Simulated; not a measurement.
A plane-wave DFT run (scalar-relativistic PAW potentials unless the input names others): input and command.

```yaml
crystal:
  lattice:
    - [3.0459913902, 0.0, 0.0]
    - [-1.5229956951, 2.6379059236, 0.0]
    - [0.0, 0.0, 3.2400797618]
  atoms:
    - { symbol: Nb, position: [0.0, 0.0, 0.0] }
    - { symbol: B, position: [0.3333333333, 0.6666666667, 0.5] }
    - { symbol: B, position: [0.6666666667, 0.3333333333, 0.5] }
basis:
  ecutwfc: 500
kpoints:
  mp_grid: { grid: [18, 18, 12] }
hamiltonian:
  xc: r2scan
scf:
  occupations: { method: fermi_dirac, width: 0.3 }
  n_extra_bands: 0
  max_iter: 60
output:
  forces: true
  eigenvalues: true
  stress: true
```

```bash
dft run input.yaml --threads 1 --pin off --max-ram 2560MiB --backend cpu --events-out ev --progress --plain --runs-dir out
```

What is wrong with this input?

The program refuses it, because of too few bands (scf.n_extra_bands: not typed → 0). Also changed, but not at fault: scf.occupations: {"method": "gaussian", "width": 0.1} → {"method": "fermi_dirac", "width": 0.3}. With the sound run's settings it is accepted.

Abridged log:
```
Error: inconsistent input (scf.n_extra_bands, scf.occupations.method): n_bands = 10 leaves no empty band above the 10 bands per channel that the deck's 19 electrons occupy, and the occupations search for the Fermi level (a smearing at a finite width, or tetrahedra): a level found among occupied bands alone can fill a metal as an insulator; raise scf.n_extra_bands until at least 11 bands are solved (omitted, it auto-derives to 15) (see scf.n_extra_bands in the input reference)
```